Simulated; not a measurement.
The system is SrNbO3.

```
Nb Sr O
1.0
     4.06969    0.00000    0.00000
     0.00000    4.06969    0.00000
     0.00000    0.00000    4.06969
Nb Sr O
1 1 3
Direct
  0.00000 0.00000 0.00000
  0.50000 0.50000 0.50000
  0.50000 0.00000 0.00000
  0.00000 0.00000 0.50000
  0.00000 0.50000 0.00000
```

The cell comes from a database or a generator and needn't be the stable form of this composition.

```yaml
Program: an electronic-structure code
Task: single point
Functional: PBE
Potentials_or_basis: built-in PAW
Cutoff: "420 eV (not typed: the program's choice for these potentials)"
k_mesh: 7 × 7 × 7
Occupations: fermi-dirac, width 0.05 eV
Spin: no spin polarisation
```

On this cell: pressure -1.1 GPa; largest force zero by symmetry; band gap on the k mesh none (metal or under the smearing width).

The same run follows on a disturbed copy (atoms moved at random, drawn with an rms of 0.05 Å):

```xyz
5
Lattice="4.0697 0.0000 0.0000 0.0000 4.0697 0.0000 0.0000 0.0000 4.0697" Properties=species:S:1:pos:R:3 pbc="T T T"
Nb    0.0035   -0.0381    0.0264
Sr    2.0381    2.0963    2.0152
O     2.0736   -0.0612    0.0183
O    -0.0234   -0.0088    2.0484
O    -0.0665    2.0376   -0.0461
```

Task: What does the disturbed cell give?

Result: The energy (extrapolated to zero smearing) moves by +15.7 meV/atom; pressure -0.7 GPa; largest force 0.928 eV/Å; band gap on the k mesh none (metal or under the smearing width).

Forces in eV/Å, atoms in the order of the input:
```
Nb   0.006  0.661 -0.531
Sr   0.078 -0.150  0.124
O   -0.907  0.184  0.076
O    0.306 -0.080 -0.060
O    0.516 -0.615  0.390
```

Stress tensor (GPa, compression positive):
```
-0.64 -0.07 -0.01
-0.07 -0.50 -0.06
-0.01 -0.06 -0.83
```

Caveats: an odd number of electrons without spin polarisation forces a metal; a magnetic or distorted state may lie lower.

Run times: of two timed runs behind this (PBE single point; inputs of 5 atoms), the shorter needed 3 s of wall time and the longer 23 s, on 2 threads of Intel Xeon at 2.7 GHz. Launch command: `dft run input.yaml --threads 2 --pin off --max-ram 5120MiB --backend cpu --events-out ev --progress --plain --runs-dir out`. The hosts were shared with other jobs. The program was a development build.
